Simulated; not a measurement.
# Cu₃SbS₄: the relaxed cell by functional

The starting cell is an entry of the Crystallography Open Database (2002):

```
Cu Sb S
1.0
    -2.69555    2.69555    5.38165
     2.69555   -2.69555    5.38165
     2.69555    2.69555   -5.38165
Cu Sb S
3 1 4
Direct
  0.25000 0.75000 0.50000
  0.75000 0.25000 0.50000
  0.50000 0.50000 0.00000
  0.00000 0.00000 0.00000
  0.61685 0.61685 0.49154
  0.38315 0.87469 0.00000
  0.12531 0.12531 0.50846
  0.87469 0.38315 0.00000
```

Atoms and cell were relaxed at zero pressure with plane-wave PAW DFT (one set of PAW datasets, made under PBE, for all functionals; 420 eV; 7×7×7 Γ-centred mesh, fermi-dirac occupations of width 0.100 eV; no spin polarisation, no spin-orbit coupling, no dispersion correction), keeping the symmetry (I-42m, No. 121).

Question: What cells and energies do LDA, PBEsol, PBE give?

Answer: The relaxed conventional cells:

| functional | a (Å) | c (Å) | volume (Å³/atom) | formation energy (eV/atom) |
| --- | --- | --- | --- | --- |
| LDA | 5.288 | 10.528 | 18.40 | -0.281 |
| PBEsol | 5.345 | 10.634 | 18.99 | -0.256 |
| PBE | 5.439 | 10.839 | 20.04 | -0.233 |
| the entry | 5.391 | 10.763 | 19.55 | – |

LDA gives the smallest volume and PBE the largest, 8.9 % more, the usual order, since LDA overbinds and PBE's gradient terms loosen the lattice. Against the entry's volume: LDA -5.9 %, PBEsol -2.9 %, PBE +2.5 %; PBE and PBEsol come about as near. The formation energies span 0.05 eV an atom, lowest under LDA.

Caveats: each relaxation keeps the start's symmetry, so a distorted cell may lie lower; computed cells are at 0 K with fixed nuclei, while the entry holds thermal expansion, often some tenths of a per cent in volume and more in soft crystals; formation energies are at zero smearing against the elements' usual phases under the same functional, gases as free molecules, uncorrected.

Time and hardware: 4 timed runs behind this (inputs of 8 atoms) needed 85 s to 1.7 min of wall time each, on 2 threads of Intel Xeon Platinum 8375C (Ice Lake). Launch command: `dft run input.yaml --threads 2 --pin off --max-ram 5632MiB --backend cpu --events-out ev --progress --plain --runs-dir out`. The hosts were shared, and the program was a development build.
